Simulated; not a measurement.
Calculated gradients around a point defect for In2O3 with Pb replacing In

Defect: Pb replacing In, cell charge -1, 40 atoms; a supercell of In2O3 (corundum type, R-3c) built from a COD entry, with the ions relaxed around the defect (PBE).

```cif
data_In15PbO24
_symmetry_space_group_name_H-M 'R3:H'
_symmetry_Int_Tables_number 146
_cell_length_a 10.9740
_cell_length_b 10.9740
_cell_length_c 14.5100
_cell_angle_alpha 90.000
_cell_angle_beta 90.000
_cell_angle_gamma 120.000
loop_
_atom_site_label
_atom_site_type_symbol
_atom_site_symmetry_multiplicity
_atom_site_Wyckoff_symbol
_atom_site_fract_x
_atom_site_fract_y
_atom_site_fract_z
Pb Pb 3 a 0.0000 0.0000 0.3756
In2 In 9 b 0.1682 0.8334 0.6918
In5 In 3 a 0.0000 0.0000 0.1474
In6 In 9 b 0.1682 0.8297 0.4761
In9 In 3 a 0.0000 0.0000 0.6418
In10 In 9 b 0.8323 0.1681 0.3086
In13 In 3 a 0.0000 0.0000 0.8583
In14 In 9 b 0.8340 0.1700 0.5242
O17 O 9 b 0.8160 0.9821 0.5810
O18 O 9 b 0.3143 0.4817 0.5826
O19 O 9 b 0.1545 0.1515 0.2472
O20 O 9 b 0.3135 0.9786 0.5843
O29 O 9 b 0.2110 0.0190 0.4171
O30 O 9 b 0.6834 0.5114 0.4148
O31 O 9 b 0.8524 0.8561 0.7500
O32 O 9 b 0.6854 0.0170 0.4146
```

One atom of each set is listed; the run and its k-mesh use a cell of 40 atoms with edges of 7.97, 7.97, 7.97 Å.

Method: Kohn–Sham DFT, PBE, plane waves and PAW, scalar-relativistic, 420 eV cutoff, Γ-centred 3×3×3 k-points, Fermi–Dirac smearing 0.01 eV, cell charge -1.

Conventions: |V_zz| ≥ |V_yy| ≥ |V_xx|, η = (V_xx − V_yy)/V_zz, C_Q = eQV_zz/h.

Moments used: Q(17O) = -25.58 mb; Q(115In) = 772.0 mb. A dash for C_Q marks nuclei without such a moment.

The last gradient column comes from a run on the pure host: its own cell of 10 atoms at the same lattice, PBE, 6×6×6 k-points, ions relaxed with PBE. Small differences can come from the two k-meshes. Its pressure is 8 GPa.

(1) What gradients do the nuclei at and around the defect feel?

Results:

(1) The run is not spin-polarised.

```json
{"site": "Pb", "atoms alike": "1", "distance (Å)": "0.00", "V_zz (10²¹ V/m²)": "21.1", "η": "0.00", "C_Q (MHz)": "–", "V_zz (η) in the pure host": "In 4.81 (0.00)"}
{"site": "O29", "atoms alike": "3", "distance (Å)": "2.30", "V_zz (10²¹ V/m²)": "4.50", "η": "0.90", "C_Q (MHz)": "-2.79", "V_zz (η) in the pure host": "-4.41 (0.56)"}
{"site": "O19", "atoms alike": "3", "distance (Å)": "2.51", "V_zz (10²¹ V/m²)": "-5.45", "η": "0.69", "C_Q (MHz)": "3.37", "V_zz (η) in the pure host": "-4.41 (0.56)"}
{"site": "In5", "atoms alike": "1", "distance (Å)": "3.31", "V_zz (10²¹ V/m²)": "3.34", "η": "0.00", "C_Q (MHz)": "62.4", "V_zz (η) in the pure host": "4.81 (0.00)"}
{"site": "In10", "atoms alike": "3", "distance (Å)": "3.34", "V_zz (10²¹ V/m²)": "4.47", "η": "0.52", "C_Q (MHz)": "83.5", "V_zz (η) in the pure host": "4.81 (0.00)"}
{"site": "In6", "atoms alike": "3", "distance (Å)": "3.53", "V_zz (10²¹ V/m²)": "-5.32", "η": "0.96", "C_Q (MHz)": "-99.3", "V_zz (η) in the pure host": "4.81 (0.00)"}
{"site": "In14", "atoms alike": "3", "distance (Å)": "3.85", "V_zz (10²¹ V/m²)": "-7.61", "η": "0.63", "C_Q (MHz)": "-142", "V_zz (η) in the pure host": "4.81 (0.00)"}
{"site": "O18", "atoms alike": "3", "distance (Å)": "5.22", "V_zz (10²¹ V/m²)": "-4.43", "η": "0.54", "C_Q (MHz)": "2.74", "V_zz (η) in the pure host": "-4.41 (0.56)"}
{"site": "In13", "atoms alike": "1", "distance (Å)": "6.70", "V_zz (10²¹ V/m²)": "4.86", "η": "0.00", "C_Q (MHz)": "90.8", "V_zz (η) in the pure host": "4.81 (0.00)"}
```

The nearest sites are listed, then the nearest (where missing) and the farthest of each element, and those where the tensor moves most: 9 of 16 sites, with |V_zz| up to 5.93 on the others.

Against the pure host, among the host's own atoms, the gradient tensor moves most on In14 at 3.85 Å, by 6.76 along its most changed direction (V_zz from 4.81 to -7.61, now along another axis); on In13, the farthest listed (6.70 Å), it moves by 0.05. On O29, In6 and In14 the largest value lies along another axis than in the host, so the two V_zz can't be compared directly.

The impurity has 6 O at 2.30–2.51 Å.

The defect repeats with the cell of 40 atoms, so it feels its images. In14, O18 and In13 lie about as near to a second image as to the first, so V_zz and η there (zeros too) aren't those beside a lone defect. The relaxation keeps the site symmetry 3 of the start, so the impurity can move only along its axis; a start off the site could end lower. A uniform background compensates the cell's charge. Spin–orbit coupling is left out, which by the program's warning shifts gradients at and beside heavy atoms such as Pb by some per cent, and by up to a factor of two. The cell keeps the host's lattice, and with the defect in it the PBE pressure is 11 GPa (in a charged cell this depends on the convention for the mean potential). Where η is near 1 the sign of V_zz means little.

Time and hardware: of two timed runs behind this (inputs of 10 to 40 atoms), the shorter needed 72 s of wall time and the longer 10 min, on one thread of Arm Neoverse N1 or Arm Neoverse V1. Launch command: `dft run input.yaml --threads 1 --pin off --max-ram 3072MiB --backend cpu --events-out ev --progress --plain --runs-dir out`. The machines were shared, and the program was a development build.
